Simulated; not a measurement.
# HBr under changes of volume

One of the cells (23.744 Å³/atom); the others are scaled copies at fixed shape and fractional positions:

```
Br H
1.0
     0.00000    2.82000    3.03150
     2.77750    0.00000    3.03150
     2.77750    2.82000    0.00000
Br H
1 1
Direct
  0.50000 0.50000 0.50000
  0.00000 0.00000 0.00000
```

```yaml
Program: an electronic-structure code
Functional: PBE
Potentials_or_basis: built-in PAW
Cutoff: "420 eV (not typed: the program's choice for these potentials)"
k_mesh: 8 × 8 × 8
Occupations: fermi-dirac, width 0.05 eV
Spin: no spin polarisation
```

```tsv
volume (Å³/atom)	energy over the lowest point (meV/atom)	pressure (GPa)
22.320	0.00	-7.1
22.795	21.07	-7.1
23.269	42.09	-7.1
23.744	63.00	-7.0
24.219	83.76	-7.0
24.694	104.36	-6.9
25.169	?	?
```

Problem. What does the run at 25.169 Å³/atom give?

Solution. Energy over the lowest point 124.75 meV/atom; pressure -6.8 GPa.

Worked out: A Birch-Murnaghan fit of order 3 (a polynomial in V^(-2/3)) to the other rows has no minimum within the range. It gives 124.72 meV/atom at 25.169 Å³/atom, against the run's 124.75, and -dE/dV = -6.8 GPa, against -6.8.

Energies are extrapolated to zero smearing.

Timing: 7 timed runs behind this (PBE single point; inputs of 2 atoms) took 0.91 to 1.4 s of wall time each (median 1.1 s), on 2 threads of Arm Neoverse V2. Launch command: `dft run input.yaml --threads 2 --pin off --max-ram 5120MiB --backend cpu --events-out ev --progress --plain --runs-dir out`. The hosts were shared, and the program was a development build.
